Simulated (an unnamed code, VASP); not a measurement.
# LiF (Fm-3m) in two plane-wave programs

One calculation is typed for both programs; each brings its own data sets. How far apart do they land? The cell is taken from a series of runs on this material, whose earlier steps may have relaxed, scaled, displaced or heated it; both programs get it as it stands.

Method: plane waves, with VASP 6.6.1 beside it; HSE06, in the unnamed code.

**1. Set-up**

It takes space group Fm-3m (No. 225, cubic). Conventional cell: a = 4.007 Å, b = 4.007 Å, c = 4.007 Å, α = 90.00°, β = 90.00°, γ = 90.00°. Nearest to Li lie 6 F at 2.00 Å. Nearest to F lie 6 Li at 2.00 Å. Farther neighbours and most contacts between anions are not listed.

**2. The unnamed code: single point, HSE06**

The unnamed code runs on its PAW soft_1 files.

With cell and atoms fixed, the geometry can't cause a difference; cores, projectors, grids and the points listed under the comparison can.

input.yaml

```yaml
crystal:
  lattice:
    - [0.0, 2.0033025657, 2.0033025657]
    - [2.0033025657, 0.0, 2.0033025657]
    - [2.0033025657, 2.0033025657, 0.0]
  atoms:
    - { symbol: Li, position: [0.0, 0.0, 0.0] }
    - { symbol: F, position: [0.5, 0.5, 0.5] }
basis:
  ecutwfc: 420
  xc_grid: 2
hamiltonian:
  xc: hse06
  pseudopotentials: { kind: paw, paw: { folder: soft_1 } }
kpoints:
  mp_grid: { grid: [8, 8, 8] }
scf:
  occupations: { method: fermi_dirac, width: 0.01 }
  max_iter: 150
output:
  forces: true
  stress: true
checkpoint:
  write: "../hse06.run"
  compress: false
  write_wavefunctions: false
  write_every: 100000
```

Command:

```console
> dft run input.yaml --threads 4 --pin off --max-ram 15073MiB --backend cpu --events-out ev --progress --plain --runs-dir out
```

Numbers of over 12 decimals in the logs are rounded to 6 here.

Log:

```text
Warning: output.stress: scf.convergence.dr2_threshold = 1e-7 eV (the SCF's general default) is looser than the 2e-10 eV advised for a printed stress (1e-10 eV for each atom of the cell: 2). What an SCF threshold leaves in a stress goes as its square root, and in the free energy as the threshold itself, and one threshold admits the most on a small cell: [figures from the program's tests cut] Set scf.convergence.dr2_threshold to 2e-10 eV or tighter. The threshold is an SCF's pass mark: one that does not reach it within its budget of iterations ends unconverged, or closes short of it on a stop that the run arms, and scf.convergence.dr2_threshold's page says what that costs each kind of run
Warning: output.stress: scf.exx.energy_threshold = 1e-6 eV is looser than the 2e-8 eV advised for a stress under a hybrid functional (1e-8 eV for each atom of the cell: 2). Every SCF of the exchange loop can meet its threshold on dr2 while the loop round them stops early: no threshold on dr2 bounds what that leaves in the stress. Set scf.exx.energy_threshold to 2e-8 eV or tighter. The threshold is the loop's pass mark: a loop that does not reach it within its budget of cycles ends unconverged, and scf.exx.energy_threshold's page has the law
Engine: dft, aarch64-unknown-linux-gnu
Pseudopotentials: kind: paw
Pseudopotential: Li, paw, valence charge 3, recommended cutoff 420 eV (normal), soft_1/Li.paw
Pseudopotential: F, paw, valence charge 7, recommended cutoff 420 eV (normal), soft_1/F.paw
Functional definition: HSE06
  parameter a = 0.25
  parameter omega = 0.11/bohr
  exchange = pbe_x - a*pbe_x_sr(omega) + a*exact_x_sr(omega)
  correlation = pbe_c
Crystal: 2 atoms, lattice volume = 16.079 Å³
Basis set: ecut = 420 eV, 331 PW (Γ), exchange–correlation on 40×40×40 points (8 copies of the dense FFT grid, shifted against one another)
Bands: 9, of which v1, the nominal top of the filled ones, is band 5 counted from 1 (4 counted from 0)
Symmetry: 48 space group operations
Space group: Fm-3m (ITA 225), of the structure as read, at distance tolerance 2.5e-5 Å
k-points: 29 of 512
Non-local potential: Li, projectors of the file, l = 0: 3, l = 1: 2, l = 2: 1
Non-local potential: F, projectors of the file, l = 0: 2, l = 1: 2, l = 2: 1
PAW form: soft (Blöchl's): semilocal exchange-correlation on the pseudo side does not see the compensation charge
PAW frozen core: F, regenerated for the run's functional, and the local potential with it (the file was generated under x = pbe(κ = 0.804, μ = 0.219515), c = pbe(β = 0.066725))
PAW one-centre angular grid: Li, 110 points (default); XC on 160 Gauss nodes
PAW one-centre angular grid: F, 110 points (default); XC on 64 Gauss nodes
Initial density: superposition of atomic densities (chi_scale 0.1, normalization cell, long waves kept (reshape's long-wave potential 0.00 eV rms))
Initial wavefunctions: pseudopotential atomic-orbital guess
Functional: x = pbe(κ = 0.804, μ = 0.219515), c = pbe(β = 0.066725), warm-up for x = pbe(κ = 0.804, μ = 0.219515) + 0.25 (exact − pbe) at short range (hse, ω = 0.207870 Å⁻¹), c = pbe(β = 0.066725); HSE06 as pw.x's `hse` composes it (authors' and Libxc's form: `xc: wpbeh`)
SCF iter   1: F=—  HF=-1016.035956 eV  |F-HF|=—  |Δ(HF+E_count)|=         —  Δρ=5.98e-2  dr2=3.01e-1  ethr=1.00e-1  ⟨swp⟩=5.0  Hψ=877  notcnv=0
preconditioner: auto → none  [insulator: Δε(μ)=8.402 eV  Ē_g=22.070 eV  σ=0.010 eV  W_gap=1.00  n_scr=0 (ndim 8)  ℏωp=26.2 eV  f_vac=0.000  D(μ)=0.00/eV (n_scr^D=0)]
SCF iter   2: F=—  HF=-1016.135233 eV  |F-HF|=—  |Δ(HF+E_count)|=   9.93e-2  Δρ=3.26e-2  dr2=8.40e-2  ethr=3.01e-3  ⟨swp⟩=3.3  Hψ=648  notcnv=0
SCF iter   3: F=—  HF=-1016.170823 eV  |F-HF|=—  |Δ(HF+E_count)|=   3.56e-2  Δρ=1.66e-2  dr2=2.14e-2  ethr=8.40e-4  ⟨swp⟩=3.2  Hψ=747  notcnv=0  defer=1
iter 4 solved again at ethr=1.40e-6 eV; its pass at ethr=2.14e-4 eV (dr2=1.40e-4 eV) is discarded
SCF iter   4: F=-1016.169190 eV  HF=-1016.169071 eV  |F-HF|=1.19e-4  |Δ(HF+E_count)|=   1.75e-3  Δρ=1.53e-3  dr2=1.45e-4  ethr=1.40e-6  ⟨swp⟩=3.1  Hψ=1158  notcnv=0
SCF 1 stopped early in 4 iterations: F = -1016.169190 eV  dr2 = 1.45e-4
  greatest PAW one-centre occupation: 1.000 electrons in one spin orbital (limit 2), on the Li atom at site 0 (counted from 0), in its partial waves of l = 0
Initial density: handed on by an earlier stage of this run
Initial wavefunctions: those handed on with the density
Functional: x = pbe(κ = 0.804, μ = 0.219515) + 0.25 (exact − pbe) at short range (hse, ω = 0.207870 Å⁻¹), c = pbe(β = 0.066725); HSE06 as pw.x's `hse` composes it (authors' and Libxc's form: `xc: wpbeh`)
Exchange kernel: α = 0.2500, screened, ω = 0.2079 Å⁻¹, Wigner–Seitz truncation, v(0) = 1046.2714 eV·Å³, q-mesh 8×8×8, nearest image of the exchange supercell L = 22.66 Å, pair-density grid 12×12×12, without the augmentation charges, whose exchange is taken in its separable form by FFT convolution over the k-point mesh (sized by the pseudopotential files, 16×16×16 at the most), smooth part of the exact exchange by density-matrix convolution
Frozen-core exchange: fock
SCF iter   1: F=—  HF=-1016.120919 eV  |F-HF|=—  |Δ(HF+E_count)|=         —  Δρ=8.36e-3  dr2=1.12e-2  ethr=1.45e-5  ⟨swp⟩=4.4  Hψ=1001  notcnv=0
preconditioner: auto → none  [insulator: Δε(μ)=11.602 eV  Ē_g=25.923 eV  σ=0.010 eV  W_gap=1.00  n_scr=0 (ndim 8)  ℏωp=26.2 eV  f_vac=0.000  D(μ)=0.00/eV (n_scr^D=0)]
SCF iter   2: F=—  HF=-1016.118216 eV  |F-HF|=—  |Δ(HF+E_count)|=   2.70e-3  Δρ=3.67e-3  dr2=1.38e-3  ethr=1.45e-5  ⟨swp⟩=3.1  Hψ=736  notcnv=0
SCF iter   3: F=—  HF=-1016.120144 eV  |F-HF|=—  |Δ(HF+E_count)|=   1.93e-3  Δρ=5.12e-4  dr2=4.21e-5  ethr=1.09e-5  ⟨swp⟩=3.0  Hψ=596  notcnv=0
SCF iter   4: F=-1016.120132 eV  HF=-1016.120137 eV  |F-HF|=5.77e-6  |Δ(HF+E_count)|=   6.45e-6  Δρ=5.50e-5  dr2=1.07e-6  ethr=4.13e-7  ⟨swp⟩=3.0  Hψ=518  notcnv=0
SCF 2 stopped early in 4 iterations: F = -1016.120132 eV  dr2 = 1.07e-6
  greatest PAW one-centre occupation: 0.999 electrons in one spin orbital (limit 2), on the Li atom at site 0 (counted from 0), in its partial waves of l = 0
hybrid outer 1: dexx = +2.387e-3 eV, tail = 5.99e-6 eV
Exchange kernel: α = 0.2500, screened, ω = 0.2079 Å⁻¹, Wigner–Seitz truncation, v(0) = 1046.2714 eV·Å³, q-mesh 8×8×8, nearest image of the exchange supercell L = 22.66 Å, pair-density grid 12×12×12, without the augmentation charges, whose exchange is taken in its separable form by FFT convolution over the k-point mesh (sized by the pseudopotential files, 16×16×16 at the most), smooth part of the exact exchange by density-matrix convolution
Frozen-core exchange: fock
SCF iter   1: F=—  HF=-1016.120254 eV  |F-HF|=—  |Δ(HF+E_count)|=         —  Δρ=1.07e-4  dr2=4.09e-7  ethr=2.99e-7  ⟨swp⟩=3.0  Hψ=638  notcnv=0
preconditioner: auto → none  [insulator: Δε(μ)=11.554 eV  Ē_g=25.845 eV  σ=0.010 eV  W_gap=1.00  n_scr=0 (ndim 8)  ℏωp=26.2 eV  f_vac=0.000  D(μ)=0.00/eV (n_scr^D=0)]
SCF iter   2: F=—  HF=-1016.120254 eV  |F-HF|=—  |Δ(HF+E_count)|=   9.69e-8  Δρ=1.54e-5  dr2=2.16e-8  ethr=3.97e-9  ⟨swp⟩=3.1  Hψ=502  notcnv=0
SCF iter   3: F=-1016.120254 eV  HF=-1016.120254 eV  |F-HF|=4.21e-10  |Δ(HF+E_count)|=   1.32e-7  Δρ=4.22e-6  dr2=2.69e-9  ethr=9.62e-11  ⟨swp⟩=3.5  Hψ=571  notcnv=0
SCF 3 converged in 3 iterations: F = -1016.120254 eV  dr2 = 2.69e-9
  Residual-converged pass: ⟨swp⟩=2.1  Hψ=367  notcnv=0  max |occ|·‖R‖ = 2.0e-6 eV (tolerance 2.4e-6 eV)  dr2=2.69e-9  dr2_onsite=3.11e-10  max |Δocc| = 0.0e0
hybrid outer 2: dexx = +1.671e-7 eV, tail = 7.63e-9 eV, Δε = 1.62e-3 eV (about 6.17e-5 eV left of the loop's levels)
hybrid SCF converged: 2 outer / 7 inner (+4 warm-up), last move |dexx| = 1.67e-7 eV, tail = 7.63e-9 eV
Stability not checked: this state was not tested for a lower state beside it, because the functional holds exact exchange (a hybrid, or Hartree-Fock), whose exchange loop this test does not read (fock_operator; see scf.lower_state_search)
Free energy (F): -1016.120254 eV
Frozen-core exchange: fock
Harris-Foulkes:  -1016.120254 eV  (|F-HF|=4.21e-10)
Internal energy: -1016.120254 eV  (E = F + TS)
E sigma→0 (E₀):  -1016.120254 eV
Fermi energy:    5.153874 eV
--- Per-component energies (eV) ---
  E_band       = -141.730403
  E_kinetic    = 218.117354
  E_local      = -650.170404  (includes V_loc(G=0)·N_el)
  E_nonlocal   = 66.326247
  E_hartree    = 226.691364
  E_xc         = -70.103878
  E_vxc        = -89.207469  (∫ρ·V_xc dr)
  E_exx        = -38.410059  (= α·E_x^exact, valence–valence)
  E_paw        = -208.436960  (= ΣΔE_a)
  E_vpaw       = -63.359061  (= ΣTr[D̂ρ^β])
  E_aug_tail   = 0.000983  (compensation charges beyond the density's cutoff)
  E_ewald      = -560.104703
  E_core_change = -0.030198  (= ΣΔE_core)
  E_smearing   = -0.000000  (= −TS)
  E_closure    = -0.000000  (closes the sum)
  Σ components = -1016.120254   (vs F -1016.120254, Δ=0.00e0)
--- Forces (eV/Å), atoms counted from 1 ---
  atom   1  Li    -0.00000000     0.00000000     0.00000000
  atom   2  F      0.00000000    -0.00000000     0.00000000
  max |Σ_I F_I| component: 3.03e-29 eV/Å
--- Stress (GPa, compression-positive) ---
        0.221529       0.000000       0.000000
       -0.000000       0.221529      -0.000000
        0.000000      -0.000000       0.221529
  P = ⅓ Tr σ = 0.2215 GPa (2.215 kbar)
--- Band table (eV; the first three rows and the last of 29) ---
  k-point 0: bands = ["-43.5356", "-22.2412", "-0.6320", "-0.6320", "-0.6320", "10.9224", "26.2972"]
  k-point 1: bands = ["-43.5262", "-22.1778", "-1.0903", "-0.6705", "-0.6705", "11.3765", "22.6316"]
  k-point 2: bands = ["-43.5037", "-22.0196", "-2.0897", "-0.7609", "-0.7609", "12.2185", "19.9876"]
  k-point 28: bands = ["-43.4537", "-21.5259", "-2.8402", "-2.8402", "-1.4974", "17.0892", "17.0892"]
  guard bands above this table: 2 of the run's 9 bands. The solve was not asked for them (output.publish_guard_bands: true or output.eigenvalues: true publishes all)
```

The job ended after 3.4 s (4 threads of Arm Neoverse V2, shared host; peak memory 0.76 GiB).

The run ends at a pressure of 0.22 GPa.

**3. VASP: single point, HSE06**

The same cell, functional, mesh and smearing now go to VASP, with its own data sets.

Lines of VASP's logs that name or quote its potential files are left out.

The run reads the wave functions of an earlier VASP run, which isn't shown here.

INCAR

```
SYSTEM = LiF
PREC = Accurate
ENCUT = 650
EDIFF = 1E-06
NELM = 100
ISMEAR = -1
SIGMA = 0.01
LREAL = .FALSE.
ALGO = Normal
LHFCALC = .TRUE.
AEXX = 0.25
GGA = PE
HFSCREEN = 0.208
LASPH = .TRUE.
NBANDS = 11
PRECFOCK = Fast
LORBIT = 11
LWAVE = .FALSE.
LCHARG = .FALSE.
KPAR = 8
ISIF = 2
```

POSCAR

```
LiF
1.0
    0.0000000000      2.0033025657      2.0033025657
    2.0033025657      0.0000000000      2.0033025657
    2.0033025657      2.0033025657      0.0000000000
Li F
1 1
Direct
    0.0000000000      0.0000000000      0.0000000000
    0.5000000000      0.5000000000      0.5000000000
```

KPOINTS

```
Automatic mesh
0
Gamma
8 8 8
0 0 0
```

Potentials, in the order of the species: Li_sv and F (PBE family, release 64).

Command:

```console
> mpirun -np 8 vasp_std
```

Log:

```text
[banner, memory and clock lines left out]
running    8 mpi-ranks, on    1 nodes
 distrk:  each k-point on    1 cores,    8 groups
 distr:  one band on    1 cores,    1 groups

 POSCAR found type information on POSCAR LiF
 POSCAR found :  2 types and       2 ions
|                                                                             |
|           W    W    AA    RRRRR   N    N  II  N    N   GGGG   !!!           |
|           W    W   A  A   R    R  NN   N  II  NN   N  G    G  !!!           |
|           W    W  A    A  R    R  N N  N  II  N N  N  G       !!!           |
|           W WW W  AAAAAA  RRRRR   N  N N  II  N  N N  G  GGG   !            |
|           WW  WW  A    A  R   R   N   NN  II  N   NN  G    G                |
|           W    W  A    A  R    R  N    N  II  N    N   GGGG   !!!           |
|                                                                             |
|     For optimal performance we recommend to set                             |
|       NCORE = 2 up to number-of-cores-per-socket                            |
|     NCORE specifies how many cores store one orbital (NPAR=cpu/NCORE).      |
|     This setting can greatly improve the performance of VASP for DFT.       |
|     The default, NCORE=1 might be grossly inefficient on modern             |
|     multi-core architectures or massively parallel machines. Do your        |
|     Unfortunately you need to use the default for GW and RPA                |
|     calculations (for HF NCORE is supported but not extensively tested      |
|     yet).                                                                   |
|                                                                             |

 LDA part: xc-table for (Slater+PW92), standard interpolation
 found WAVECAR, reading the header
 POSCAR, INCAR and KPOINTS ok, starting setup
 FFT: planning ... GRIDC
 FFT: planning ... GRID_SOFT
 FFT: planning ... GRID
 reading WAVECAR
 the WAVECAR file was read successfully
 initial charge from wavefunction
 entering main loop
       N       E                     dE             d eps       ncg     rms          rms(c)
DAV:   1    -0.113936061081E+02   -0.11394E+02   -0.30596E-01   641   0.489E+00    0.331E-01
DAV:   2    -0.113929552754E+02    0.65083E-03   -0.63025E-03   757   0.884E-01    0.185E-01
DAV:   3    -0.113925507940E+02    0.40448E-03   -0.15715E-03   785   0.288E-01    0.129E-01
DAV:   4    -0.113924512184E+02    0.99576E-04   -0.52317E-05   776   0.720E-02    0.798E-02
DAV:   5    -0.113924046598E+02    0.46559E-04   -0.26861E-05   750   0.642E-02    0.434E-02
DAV:   6    -0.113923915943E+02    0.13066E-04   -0.59670E-06   812   0.321E-02    0.245E-02
DAV:   7    -0.113923875465E+02    0.40478E-05   -0.17123E-06   778   0.158E-02    0.146E-02
DAV:   8    -0.113923864555E+02    0.10910E-05   -0.71961E-07   732   0.986E-03    0.884E-03
DAV:   9    -0.113923862477E+02    0.20776E-06   -0.23753E-07   454   0.617E-03
   1 F= -.11392386E+02 E0= -.11392386E+02  d E =0.000000E+00
```

OUTCAR, selected parts (step 3):

```text
ion  position               nearest neighbor table
   1  0.000  0.000  0.000-   2 2.00   2 2.00   2 2.00   2 2.00   2 2.00   2 2.00
   2  0.500  0.500  0.500-   1 2.00   1 2.00   1 2.00   1 2.00   1 2.00   1 2.00

  LATTYP: Found a face centered cubic cell.
 ALAT       =     4.0066051314

 Subroutine GETGRP returns: Found 48 space group operations
 (whereof 48 operations were pure point group operations)

The static configuration has the point symmetry O_h .

 Found     29 irreducible k-points:

   k-points           NKPTS =     29   k-points in BZ     NKDIM =    512   number of bands    NBANDS=     11

   dimension x,y,z NGX =    24 NGY =   24 NGZ =   24
   dimension x,y,z NGXF=    48 NGYF=   48 NGZF=   48

   ENCUT  =  650.0 eV  47.77 Ry    6.91 a.u.   5.89  5.89  5.89*2*pi/ulx,y,z

   NELECT =      10.0000    total number of electrons

 k-points in reciprocal lattice and weights: Automatic mesh
   0.00000000  0.00000000  0.00000000       0.002
   0.12500000  0.00000000  0.00000000       0.016
   0.25000000  0.00000000  0.00000000       0.016
   0.37500000  0.00000000  0.00000000       0.016
   0.50000000  0.00000000  0.00000000       0.008
   0.12500000  0.12500000  0.00000000       0.012
   0.25000000  0.12500000  0.00000000       0.047
   0.37500000  0.12500000  0.00000000       0.047
   0.50000000  0.12500000  0.00000000       0.047
[...]
-0.37500000  0.50000000  0.12500000       0.023
  -0.25000000  0.50000000  0.25000000       0.012

  exchange ACFDT corr.  =         0.00000000  see jH, gK, PRB 81, 115126

 average (electrostatic) potential at core
       1 -55.2971       2 -69.5334

 E-fermi :  -2.2292

 k-point     1 :       0.0000    0.0000    0.0000
  band No.  band energies     occupation
      1     -45.5722      2.00000
      2     -24.2651      2.00000
      3      -2.6451      2.00000
      4      -2.6451      2.00000
      5      -2.6451      2.00000
      6       8.8890      0.00000
      7      24.1791      0.00000
      8      24.1791      0.00000
      9      24.1791      0.00000
     10      24.3572      0.00000
    ...

 k-point     2 :       0.1250    0.0000    0.0000
  band No.  band energies     occupation
      1     -45.5627      2.00000
      2     -24.2004      2.00000
      3      -3.1051      2.00000
      4      -2.6837      2.00000
      5      -2.6837      2.00000
      6       9.3444      0.00000
      7      20.6043      0.00000
      8      22.4461      0.00000
      9      22.4461      0.00000
     10      25.7698      0.00000
    ...

 k-point     3 :       0.2500    0.0000    0.0000
  band No.  band energies     occupation
      1     -45.5402      2.00000
      2     -24.0390      2.00000
      3      -4.1083      2.00000
      4      -2.7752      2.00000
      5      -2.7752      2.00000
      6      10.1836      0.00000
      7      17.9644      0.00000
      8      20.6009      0.00000
      9      20.6010      0.00000
     10      27.1878      0.00000
    ...

  Total       -0.0573291     -0.0573291     -0.0573291      0.0000000      0.0000000     -0.0000000
  in kB       -5.7123630     -5.7123630     -5.7123630      0.0000000      0.0000000     -0.0000000
  external PRESSURE =      -5.7123630 kB  Pullay stress =       0.0000000 kB

  energy-cutoff  :      650.00
  volume of cell :       16.08
      direct lattice vectors                 reciprocal lattice vectors
     0.000000000  2.003302566  2.003302566    -0.249587860  0.249587860  0.249587860
     2.003302566  0.000000000  2.003302566     0.249587860 -0.249587860  0.249587860
     2.003302566  2.003302566  0.000000000     0.249587860  0.249587860 -0.249587860

 POSITION                                       TOTAL-FORCE (eV/Angst)
 -----------------------------------------------------------------------------------
      0.00000      0.00000      0.00000        -0.000000     -0.000000     -0.000000
      2.00330      2.00330      2.00330         0.000000      0.000000      0.000000
 -----------------------------------------------------------------------------------
    total drift:                                0.000001      0.000000     -0.000000

  FREE ENERGIE OF THE ION-ELECTRON SYSTEM (eV)
  ---------------------------------------------------
  free  energy   TOTEN  =       -11.3923862477 eV

  energy  without entropy=      -11.3923862477  energy(sigma->0) =      -11.39238625

 total charge
# of ion       s       p       d       tot
------------------------------------------
    1        2.015   0.051   0.000   2.066
    2        1.734   4.449   0.000   6.184
--------------------------------------------------
tot          3.750   4.500   0.000   8.250

[... 3 further parts left out ...]
```

The run ends at a pressure of -0.57 GPa.

**4. Comparison**

Known differences besides the potentials themselves: exact exchange at q = 0 is treated differently, which shows on coarse meshes; VASP keeps PBE cores, the unnamed code makes them for the functional; the cutoff is 420 eV in the unnamed code and 650 eV in VASP; VASP takes a coarser grid for exact exchange (PRECFOCK = Fast). Total energies have different zeros and are not compared.

Compared:

| quantity | unnamed code | VASP | difference |
| --- | --- | --- | --- |
| pressure (GPa) | 0.22 | -0.57 | +0.79 |
| gap on the k mesh (eV) | 11.554 | 11.534 | +0.020 |

A gap on the mesh is an upper bound, since the band edges may lie between its points.

**5. Outcome**

```json
{
  "difference in gap on the k mesh (single point, HSE06)": "0.020 eV",
  "difference in pressure (single point, HSE06)": "0.79 GPa"
}
```

The difference in pressure is 0.79 GPa (single point, HSE06), within the 1 GPa picked in this series as the mark of a large difference. How closely two codes agree says nothing of how well the functional describes the real material.

[Lines on the potential files, build, host, timing and source positions are cut from VASP's logs without a mark.]

[Logs are printed without paths, hosts, clocks, repeated set-up lines and the standing remarks that a program may print on its own settings, such as how far it seeks lower states.]

[Hosts, paths, dates, database ids (printed as entryN), source tags and the programs' standing remarks are cut or masked in the printed files.]

[VASP runs that did not converge can be left out without a line of their own.]
